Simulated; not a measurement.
Input and command of a calculation (plane waves; scalar-relativistic PAW potentials unless the input names others):

```yaml
crystal:
  lattice:
    - [0.0, 2.6218214802, 2.5055830895]
    - [2.6218214802, 0.0, 2.5055830895]
    - [2.6218214802, 2.6218214802, 0.0]
  atoms:
    - { symbol: Zr, position: [0.0, 0.0, 0.0] }
    - { symbol: S, position: [0.5, 0.5, 0.5] }
basis:
  ecutwfc: 420
kpoints:
  mp_grid: { grid: [20, 20, 20] }
hamiltonian:
  xc: pbesol
scf:
  occupations: { method: fermi_dirac, width: 1.0 }
  max_iter: 50
output:
  forces: true
  eigenvalues: true
  stress: true
```

```bash
dft run input.yaml --threads 2 --pin off --max-ram 5120MiB --backend cpu --events-out ev --progress --plain --runs-dir out
```

Abridged log:
```
band count auto-derived: 18 (N_el = 18.0; filled up to band 9; 13 by the electrons, moments and atoms)
Pseudopotentials: kind: paw
Pseudopotential: Zr, paw, valence charge 12, recommended cutoff 420 eV (normal)
Pseudopotential: S, paw, valence charge 6, recommended cutoff 420 eV (normal)
Functional definition: PBEsol
Crystal: 2 atoms, lattice volume = 34.446 Å³
Basis set: ecut = 420 eV, 661 PW (Γ), exchange–correlation on 50×50×50 points (8 copies of the dense FFT grid, shifted against one another)
Bands: 18, of which v1, the nominal top of the filled ones, is band 9 counted from 1 (8 counted from 0)
Symmetry: 16 space group operations
Space group: I4/mmm (ITA 139), of the structure as read, at distance tolerance 3.3e-5 Å
k-points: 641 of 8000
Initial density: superposition of atomic densities (neutral atoms: chi_scale 0, normalization atom), corrected by the library's trained network
Initial wavefunctions: pseudopotential atomic-orbital guess
Functional: x = pbesol(κ = 0.804, μ = 0.12345679), c = pbesol(β = 0.046)
SCF iter   1: F=—  HF=-5018.533700 eV  |F-HF|=—  |Δ(HF+E_count)|=         —  Δρ=9.01e-3  dr2=4.86e-2  ethr=1.77e-3  ⟨swp⟩=5.4  Hψ=56786  notcnv=0
SCF iter   2: F=—  HF=-5018.520856 eV  |F-HF|=—  |Δ(HF+E_count)|=   1.28e-2  Δρ=4.04e-3  dr2=7.81e-3  ethr=2.70e-4  ⟨swp⟩=1.0  Hψ=16666  notcnv=0
SCF iter   3: F=—  HF=-5018.518779 eV  |F-HF|=—  |Δ(HF+E_count)|=   2.08e-3  Δρ=1.13e-3  dr2=3.93e-4  ethr=4.34e-5  ⟨swp⟩=1.7  Hψ=13399  notcnv=0
SCF iter   4: F=—  HF=-5018.518694 eV  |F-HF|=—  |Δ(HF+E_count)|=   8.57e-5  Δρ=1.64e-4  dr2=6.62e-6  ethr=2.18e-6  ⟨swp⟩=2.3  Hψ=16938  notcnv=0
SCF iter   5: F=—  HF=-5018.518710 eV  |F-HF|=—  |Δ(HF+E_count)|=   1.61e-5  Δρ=4.89e-5  dr2=5.92e-7  ethr=3.68e-8  ⟨swp⟩=2.0  Hψ=19374  notcnv=0
SCF iter   6: F=-5018.518710 eV  HF=-5018.518710 eV  |F-HF|=1.72e-8  |Δ(HF+E_count)|=   1.33e-7  Δρ=1.01e-5  dr2=3.65e-8  ethr=5.56e-10  ⟨swp⟩=5.0  Hψ=47784  notcnv=0
SCF 1 converged in 6 iterations: F = -5018.518710 eV  dr2 = 3.65e-8
SCF converged after 6 iterations
Free energy (F): -5018.518710 eV
Harris-Foulkes:  -5018.518710 eV  (|F-HF|=1.72e-8)
Internal energy: -5014.826891 eV  (E = F + TS)
E sigma→0 (E₀):  -5016.672801 eV
Entropy (-TS):   -3.691818 eV (-1845.909 meV/atom)
Fermi energy:    14.806610 eV
--- Forces (eV/Å), atoms counted from 1 ---
  atom   1  Zr     0.00000000     0.00000000     0.00000000
  atom   2  S      0.00000000     0.00000000     0.00000000
--- Stress (GPa, compression-positive) ---
        6.811926       0.000000       0.000000
        0.000000       6.811926       0.000000
        0.000000       0.000000      21.413256
  P = ⅓ Tr σ = 11.6790 GPa (116.790 kbar)
```

Question: What is wrong with this input?

Answer: The fault is a smearing of electronvolts (scf.occupations: {"method": "gaussian", "width": 0.15} → {"method": "fermi_dirac", "width": 1.0}, the first being the value of the sound run). Setting it back cures it. The run converged all the same, with an energy at zero smearing 58.49 meV/atom below the reference's, pressure 11.68 GPa, largest force 0.000 eV/Å, no gap on the mesh, so convergence alone doesn't show that an input is right. A reference run from the same start on usual settings converged with pressure 0.95 GPa, largest force 0.000 eV/Å, no gap on the mesh.

The run took 11 s on 2 threads of Intel(R) Xeon(R) Processor @ 2.70GHz, with other jobs on the host, peak memory 0.61 GiB.